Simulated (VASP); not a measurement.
Runs of VASP 6.6.1 on SrFeO3. It takes space group Pm-3m (No. 221, cubic). The conventional cell has a = 3.829 Å, b = 3.829 Å, c = 3.829 Å, α = 90.00°, β = 90.00°, γ = 90.00°. Sr (site symmetry m-3m) is surrounded by 12 O at 2.71 Å. Fe (site symmetry m-3m) is surrounded by 6 O at 1.91 Å. O (site symmetry 4/mmm) has 2 Fe at 1.91 Å as nearest neighbours. The cell is a database's computed one.

```csv
level,spin,U,gap on the mesh (eV),pressure (GPa),moment (μB)
PBEsol,off,-,none,-10.1,-
PBEsol+U,"collinear, ferromagnetic start",Fe d U = 2 eV,none,(b),3.85
PBEsol,"collinear, ferromagnetic start",-,none,-4.3,3.50
PBEsol+U,"collinear, ferromagnetic start",Fe d U = 6 eV,none,(a),4.31
```

Alike in all rows: task electric field gradients; potentials or basis VASP PAW PBE potentials, release 64 (Sr_sv, Fe, O); cell as given; k mesh 9 × 9 × 9; cutoff (eV) 520; smearing fermi-dirac 0.05 eV.

Problem. Estimate the missing entries.

Solution. (a) 2.3; (b) -1.8.

Caveats: the PAW data sets were made with another functional, which shifts forces and pressure a little; a cell with one magnetic atom can't hold antiferromagnetic order, which such compounds often take (some runs); semilocal functionals often make such compounds metallic where correlation or magnetic order opens a gap, which also shifts bond lengths (some runs).

A k mesh can miss the band edges, and the runs leave out spin-orbit coupling on Sr.

A gap of «none» marks a metal or a gap under the smearing width.

Run times: 4 timed runs behind this (inputs of 5 atoms) needed 21 to 47 s of wall time each, on one MPI rank of Intel Xeon 6975P-C (Granite Rapids). Launch command: `mpirun -np 1 vasp_std > vasp.out`. The hosts were shared with other jobs.
